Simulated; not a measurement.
Runs of the program on BW. Symmetry: Cmcm, No. 63, orthorhombic system. The conventional cell has a = 3.162 Å, b = 8.482 Å, c = 3.095 Å, α = 90.00°, β = 90.00°, γ = 90.00°. W (site symmetry m2m) has 7 B at 2.32 to 2.50 Å as nearest neighbours. Around B (site symmetry m2m) lie 2 B at 1.86 Å. The cell comes from a database or a generator and needn't be the stable form of this composition.

```tsv
task	spin	cell	points for each segment of the path	target pressure (GPa)	gap on the mesh (eV)	pressure (GPa)	largest force (eV/Å)
band structure	off	as given	14	-	none	(a)	0.03
relaxation of cell and atoms	off	relaxed to 20 GPa	-	20	none	20.0	-
relaxation of cell and atoms	off	relaxed to 10 GPa	-	10	none	10.0	-
relaxation of cell and atoms	off	relaxed	-	0	none	0.0	0.01
relaxation of cell and atoms	off	relaxed to 30 GPa	-	30	none	30.0	-
relaxation of cell and atoms	off	relaxed to 2 GPa	-	2	none	2.0	-
relaxation of cell and atoms	off	relaxed to 5 GPa	-	5	none	5.0	-
band structure	SOC, no magnetisation	as given	14	-	none	-1.5	0.07
```

Alike in all rows: level r2SCAN; potentials or basis built-in PAW; k mesh 9 × 9 × 9; cutoff (eV) 500; smearing fermi-dirac 0.05 eV.

Question: Fill in the values left out.

Answer: (a) -1.1.

Caveats: the PAW data sets come from PBE, with cores solved anew for the run's functional, which leaves a small shift of forces and pressure; the plane-wave basis is chosen anew once the cell has moved, so the energies of steps on either side of that aren't comparable (some runs); spin-orbit coupling is left out, which moves the levels of the heavy elements (some runs).

A k mesh can miss the band edges, and rows without SOC leave out spin-orbit coupling on W.

A gap of «none» marks a metal or a gap under the smearing width.

Wall times with 4 atoms in the input: r2SCAN band structure, 17 s; r2SCAN cell relaxation (6 runs), 40 to 72 s each; r2SCAN band structure with spin-orbit coupling, 1.7 min. They ran on 2 threads of Arm Neoverse V1. Launch command: `dft run input.yaml --threads 2 --pin off --max-ram 5632MiB --backend cpu --events-out ev --progress --plain --runs-dir out`. The times give a sense of scale, and aren't a controlled comparison. The hosts were shared, so the times are rough. The program was a development build.
